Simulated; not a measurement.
**SnS: response to strain**

SnS is deformed so: zz strain of -3 %. What stress and forces result, by LAPW, PAW and all-electron datasets made for the crystal?

Method: DFT PBEsol, scalar-relativistic.

2 further runs of the same task are left out: 2 set aside as unsound or not needed.

### 1 The starting structure

It takes space group Fm-3m (No. 225, cubic). The conventional cell has a = 5.800 Å, b = 5.800 Å, c = 5.800 Å, α = 90.00°, β = 90.00°, γ = 90.00°. Sn (site symmetry m-3m) is surrounded by 6 S at 2.90 Å. S (site symmetry m-3m) has 6 Sn at 2.90 Å as nearest neighbours.

Coordinates:

```xyz
2
Lattice="0.0000 2.9000 2.9000 2.9000 0.0000 2.9000 2.9000 2.9000 0.0000" Properties=species:S:1:pos:R:3 pbc="T T T"
Sn    2.9000    2.9000    2.9000
S     0.0000    0.0000    0.0000
```

Atoms are numbered in the order of the input: Sn1, S2.

### 2 After the deformation

Space group Fm-3m before, I4/mmm after.

### 3 All-electron LAPW

Input file input.yaml:

```yaml
crystal:
  lattice:
    - [0.0, 2.9, 2.813]
    - [2.9, 0.0, 2.813]
    - [2.9, 2.9, 0.0]
  atoms:
    - { symbol: Sn, position: [0.5, 0.5, 0.5] }
    - { symbol: S, position: [0.0, 0.0, 0.0] }
kpoints:
  mp_grid: { grid: [9, 9, 9] }
  band_path:
    path:
      - [0.0, 0.0, 0.0]
      - [0.0, 0.5, 0.5]
      - [0.25, 0.75, 0.5]
      - [0.0, 0.5, 0.0]
      - [0.0, 0.0, 0.0]
      - [0.5, 0.5, 0.0]
      - [0.3828515251, 0.6171484749, 0.0]
      - [-0.3828515251, 0.3828515251, 0.0]
      - [0.0, 0.0, 0.0]
    npoints: 5
scf:
  occupations: { method: fermi_dirac, width: 0.03 }
hamiltonian:
  xc: pbesol
  pseudopotentials: { kind: all_electron, lapw: { basis_error: 0.0005 } }
output:
  forces: true
  stress: true
  eigenvalues: true
```

Started as:

```bash
$ dft run input.yaml --threads 1 --pin off --max-ram 3072MiB --backend cpu --events-out ev --progress --plain --runs-dir out
```

The log of the run, shortened:

```text
LAPW: plane waves up to 7.414 Å⁻¹, error target 5.0e-4 eV per atom; small_component_spin mean_spin; S in spheres of 1.248 Å, 14 of its electrons in bands, Dirac shells []; Sn in spheres of 1.565 Å, 22 of its electrons in bands, Dirac shells []
[...]
Pseudopotentials: kind: all_electron
Pseudopotential: Sn, LAPW, valence charge 22, Koelling and Harmon's equation, gaussian nucleus
Pseudopotential: S, LAPW, valence charge 14, Koelling and Harmon's equation, gaussian nucleus
Functional definition: PBEsol
[...]
Crystal: 2 atoms, lattice volume = 47.315 Å³
Basis set: ecut = 209.42636728287872 eV, 331 PW (Γ), exchange–correlation at level 2
Bands: 22, of which v1, the nominal top of the filled ones, is band 18 counted from 1 (17 counted from 0)
Symmetry: 16 space group operations
Space group: I4/mmm (ITA 139), of the structure as read, at distance tolerance 3.6e-5 Å
k-points: 75 of 729
[...]
SCF iter   1: F=—  HF=-178861.700243 eV  |F-HF|=—  |Δ(HF+E_count)|=         —  Δρ=2.86e-2  dr2=8.26e-1  ethr=2.29e-3  ⟨swp⟩=2.0  Hψ=10836  notcnv=0
[...]
SCF iter   7: F=-178861.419530 eV  HF=-178861.419530 eV  |F-HF|=2.04e-9  |Δ(HF+E_count)|=   5.88e-8  Δρ=3.60e-6  dr2=6.50e-9  ethr=1.03e-9  ⟨swp⟩=2.0  Hψ=4954  notcnv=0
[...]
NSCF: frozen V_eff on 41 k-points
SCF converged after 7 iterations
Free energy (F): -178861.419530 eV
[...]
E sigma→0 (E₀):  -178861.419527 eV
Entropy (-TS):   -0.000006 eV (-0.003 meV/atom)
Fermi energy:    11.268797 eV
[...]
--- Forces (eV/Å), atoms counted from 1 ---
  atom   1  Sn    -0.00000000     0.00000000    -0.00000000
  atom   2  S      0.00000000     0.00000000     0.00000000
[...]
--- Stress (GPa, compression-positive) ---
       -1.254623       0.000000      -0.000000
        0.000000      -1.254623      -0.000000
       -0.000000      -0.000000       3.199987
  P = ⅓ Tr σ = 0.2302 GPa (2.302 kbar)
--- Band table (eV; the first three rows and the last of 75) ---
  k-point 0: bands = ["-194.4957", "-139.5561", "-139.5561", "-139.5557", "-118.3649", "-74.2060", "-74.2060", "-74.1929", "-10.5327", "-10.5302", "-10.5286", "-10.5286", "-10.5211", "-3.2265", "6.2845", "8.1352", "8.4237", "8.4237", "15.6958", "15.6958", "16.4593", "16.7446"]
[...]
```

Run time: 19 s. Hardware: 1 thread of Arm Neoverse V1, shared host; peak memory 0.37 GiB.

Result: pressure 0.23 GPa; gap 0.34 eV.

### 4 PAW with frozen cores

Input file input.yaml:

```yaml
crystal:
  lattice:
    - [0.0, 2.9, 2.813]
    - [2.9, 0.0, 2.813]
    - [2.9, 2.9, 0.0]
  atoms:
    - { symbol: Sn, position: [0.5, 0.5, 0.5] }
    - { symbol: S, position: [0.0, 0.0, 0.0] }
kpoints:
  mp_grid: { grid: [9, 9, 9] }
scf:
  occupations: { method: fermi_dirac, width: 0.03 }
hamiltonian:
  xc: pbesol
  pseudopotentials: { kind: paw }
output:
  forces: true
  stress: true
  eigenvalues: true
  efg: { contact_densities: true }
  write_density: true
  write_potential: true
  elf: true
  volumetric_format: npy
```

Started as:

```bash
$ dft run input.yaml --threads 1 --pin off --max-ram 3072MiB --backend cpu --events-out ev --progress --plain --runs-dir out
```

The log of the run, shortened:

```text
Sn: output.efg is read without spin–orbit coupling, which moves field gradients at and beside such atoms by some per cent and up to a factor of two; PAW files take it under magnetization.noncollinear and magnetization.spin_orbit
[...]
Pseudopotentials: kind: paw
Pseudopotential: Sn, paw, valence charge 14, recommended cutoff 420 eV (normal)
Pseudopotential: S, paw, valence charge 6, recommended cutoff 420 eV (normal)
[... 1 set-up line as earlier in the session ...]
[...]
Crystal: 2 atoms, lattice volume = 47.315 Å³
Basis set: ecut = 420 eV, 925 PW (Γ), exchange–correlation on 60×60×60 points (8 copies of the dense FFT grid, shifted against one another)
Bands: 14, of which v1, the nominal top of the filled ones, is band 10 counted from 1 (9 counted from 0)
[... 2 set-up lines as earlier in the session ...]
k-points: 75 of 729
[...]
--- Forces (eV/Å), atoms counted from 1 ---
  atom   1  Sn     0.00000000    -0.00000000    -0.00000000
  atom   2  S      0.00000000     0.00000000     0.00000000
[...]
--- Stress (GPa, compression-positive) ---
       -1.261525       0.000000      -0.000000
        0.000000      -1.261525      -0.000000
       -0.000000      -0.000000       3.195762
  P = ⅓ Tr σ = 0.2242 GPa (2.242 kbar)
--- PAW observables at the nuclei: V_zz in 10²¹ V/m², potentials from the cell's mean, atoms counted from 1 ---
  atom   1  Sn V_zz =    -4.314586   η = 0.0000   by run symmetry: allowed
            electrostatic potential = -8171.628949 V   contact ρ = 1234704.126045 e/Å³
  atom   2  S  V_zz =    -0.296327   η = 0.0000   by run symmetry: allowed
            electrostatic potential = -1635.357494 V   contact ρ = 19705.227347 e/Å³
--- Band table (eV; the first three rows and the last of 75) ---
  k-point 0: bands = ["-12.5778", "-12.5752", "-12.5724", "-12.5724", "-12.5645", "-5.2709", "4.2395", "6.0916", "6.3799", "6.3799", "13.6512", "13.6512", "14.4152", "14.7005"]
[...]
```

Run time: 6.1 s. Hardware: 1 thread of Arm Neoverse V1, shared host; peak memory 0.39 GiB.

This run gives: pressure 0.22 GPa; gap on the k mesh 0.49 eV (an odd mesh misses the zone boundary); Vzz Sn1 -4.31 (η = 0.00), S2 -0.30 (η = 0.00) (10²¹ V/m²).

The fields are shown in the conventional cell of this run's space group, carried over from its grid by interpolation.

Density in a lattice plane of the grid's cell (edges 4.10 and 5.63 Å, at 0.000 of the third edge), which holds Sn and S.

Ten even steps from '0' (-0.02 e/Å³) to '9' (15.08 e/Å³):
```
000000000000000000
000000000000000000
000000000000000000
000000000000000000
000000000000000000
000000000000000000
000000000000000000
221000000000000012
753100000000000135
984100000000000148
753100000000000135
221000000000000012
000000000000000000
000000000000000000
000000000000000000
000000000000000000
000000000000000000
000000000000000000
000000000000000000
000000000000000000
```
Columns run along the first of these edges and rows up along the second, over one cell in 18 and 20 even steps from the bottom left corner. Atoms in the plane (fractional): Sn at (0.00, 0.50), S at (0.00, 0.00).

ELF in the same plane.

Values, 12 rows by 8 columns:
```
0.56 0.81 0.73 0.22 0.05 0.22 0.73 0.81
0.84 0.76 0.46 0.10 0.03 0.10 0.46 0.76
0.40 0.33 0.16 0.04 0.02 0.04 0.16 0.33
0.34 0.32 0.25 0.07 0.03 0.07 0.25 0.32
0.07 0.26 0.33 0.14 0.05 0.14 0.33 0.26
0.01 0.10 0.34 0.18 0.06 0.18 0.34 0.10
0.07 0.26 0.33 0.14 0.05 0.14 0.33 0.26
0.34 0.32 0.25 0.07 0.03 0.07 0.25 0.32
0.40 0.33 0.16 0.04 0.02 0.04 0.16 0.33
0.84 0.76 0.46 0.10 0.03 0.10 0.46 0.76
0.56 0.81 0.73 0.22 0.05 0.22 0.73 0.81
0.02 0.64 0.79 0.28 0.06 0.28 0.79 0.64
```
Columns run along the first of these edges and rows up along the second, over one cell in 8 and 12 even steps from the bottom left corner. Atoms in the plane (fractional): Sn at (0.00, 0.50), S at (0.00, 0.00).

Both are smooth fields of the valence electrons: close to the nuclei they are not physical.

Maxima of ELF outside the ion cores: 0.86 in the shell around S, 0.8 Å from S.

### 5 All-electron PAW on datasets made for the crystal

Changes to input.yaml since step 4:

```diff
@@ -14,3 +14,3 @@
   xc: pbesol
-  pseudopotentials: { kind: paw }
+  pseudopotentials: { kind: all_electron, datasets: crystal }
 output:
@@ -20,5 +20 @@
   efg: { contact_densities: true }
-  write_density: true
-  write_potential: true
-  elf: true
-  volumetric_format: npy
```

Started as:

```bash
$ dft run input.yaml --threads 1 --pin off --max-ram 3072MiB --backend cpu --events-out ev --progress --plain --runs-dir out
```

The log of the run, shortened:

```text
[...]
Sn: output.efg is read without spin–orbit coupling, which moves field gradients at and beside such atoms by some per cent and up to a factor of two; PAW files take it under magnetization.noncollinear and magnetization.spin_orbit
[...]
[... 1 set-up line as earlier in the session ...]
Pseudopotential: Sn, paw, valence charge 14, recommended cutoff 260 eV (normal), Koelling and Harmon's equation, gaussian nucleus
Pseudopotential: S, paw, valence charge 6, recommended cutoff 260 eV (normal), Koelling and Harmon's equation, gaussian nucleus
[... 1 set-up line as earlier in the session ...]
[...]
Crystal: 2 atoms, lattice volume = 47.315 Å³
Basis set: ecut = 260 eV, 443 PW (Γ), exchange–correlation on 48×48×48 points (8 copies of the dense FFT grid, shifted against one another)
Bands: 14, of which v1, the nominal top of the filled ones, is band 10 counted from 1 (9 counted from 0)
[... 1 set-up line as earlier in the session ...]
[...]
--- Forces (eV/Å), atoms counted from 1 ---
  atom   1  Sn    -0.00000000    -0.00000000    -0.00000000
  atom   2  S      0.00000000     0.00000000    -0.00000000
[...]
--- Stress (GPa, compression-positive) ---
       -1.254633       0.000000      -0.000000
        0.000000      -1.254633      -0.000000
       -0.000000      -0.000000       3.200078
  P = ⅓ Tr σ = 0.2303 GPa (2.303 kbar)
--- PAW observables at the nuclei: V_zz in 10²¹ V/m², potentials from the cell's mean, atoms counted from 1 ---
  atom   1  Sn V_zz =    -4.439264   η = 0.0000   by run symmetry: allowed
            electrostatic potential = -8169.675839 V   contact ρ = 1234603.878833 e/Å³
  atom   2  S  V_zz =    -0.290413   η = 0.0000   by run symmetry: allowed
            electrostatic potential = -1633.922275 V   contact ρ = 19723.170929 e/Å³
--- Band table (eV; the first three rows and the last of 75) ---
  k-point 0: bands = ["-10.5324", "-10.5300", "-10.5286", "-10.5286", "-10.5214", "-3.2264", "6.2846", "8.1352", "8.4237", "8.4237", "15.6959", "15.6959"]
[...]
```

It took 7.9 s on 1 thread of Arm Neoverse V1, shared host; peak memory 0.44 GiB.

Read from it: pressure 0.23 GPa; gap on the k mesh 0.49 eV (an odd mesh misses the zone boundary); Vzz Sn1 -4.44 (η = 0.00), S2 -0.29 (η = 0.00) (10²¹ V/m²).

### 6 Stress and forces compared

Stress (GPa, compression positive):

| method | xx | yy | zz | yz | xz | xy |
| --- | --- | --- | --- | --- | --- | --- |
| LAPW, undeformed (earlier run) | -1.68 | -1.68 | -1.68 | 0.00 | 0.00 | 0.00 |
| LAPW | -1.25 | -1.25 | 3.20 | 0.00 | 0.00 | 0.00 |
| PAW | -1.26 | -1.26 | 3.20 | 0.00 | 0.00 | 0.00 |
| crystal datasets | -1.25 | -1.25 | 3.20 | 0.00 | 0.00 | 0.00 |

| method | pressure (GPa) | gap on the k mesh (eV) | Vzz Sn1 (10²¹ V/m²) | Vzz S2 (10²¹ V/m²) | SCF cycles, all passes |
| --- | --- | --- | --- | --- | --- |
| LAPW | 0.23 | 0.49 | – | – | 7 |
| PAW | 0.22 | 0.49 | -4.31 | -0.30 | 6 |
| crystal datasets | 0.23 | 0.49 | -4.44 | -0.29 | 8 |

### 7 What came out

| quantity | value |
| --- | --- |
| pressure | LAPW 0.23, PAW 0.22, crystal datasets 0.23 GPa |
| largest shear or deviatoric stress (LAPW) | 2.97 GPa |

Against the undeformed cell the largest change of stress is +4.88 GPa, in the zz component, with the atoms carried along and not relaxed. PAW: stress within 0.01 GPa of LAPW. Crystal datasets: stress within 0.01 GPa of LAPW.
